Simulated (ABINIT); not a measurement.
Crystal: SnAs.

```
Sn As
1.0
     0.00000    2.84050    2.84050
     2.84050    0.00000    2.84050
     2.84050    2.84050    0.00000
Sn As
1 1
Direct
  0.00000 0.00000 0.00000
  0.50000 0.50000 0.50000
```

Program: ABINIT 10.8.3 (patched build). Alike in all runs: no spin polarisation; cell as given; smearing fermi-dirac 0.05 eV. Hardware: 1 thread of Arm Neoverse V2, with other jobs on the host.

Task: Order these runs on this cell by their wall time, lowest first.
A. task single point; level LDA; potentials or basis JTH PAW LDA v2.0; k mesh 3 × 3 × 3; cutoff (eV) 408; fine-grid cutoff 816.342 eV; mesh quality coarse
B. task band structure; level PBEsol; potentials or basis PseudoDojo NC SR PBEsol v0.4.1 standard; k mesh 8 × 8 × 8; cutoff (eV) 1143; mesh quality not flagged
C. task band structure; level rPW86PBE; potentials or basis JTH PAW PBE v2.0; k mesh 8 × 8 × 8; cutoff (eV) 408; fine-grid cutoff 816.342 eV; mesh quality not flagged

Result: A (3 s), C (64 s), B (240 s).

Caveats: some runs use coarse meshes.
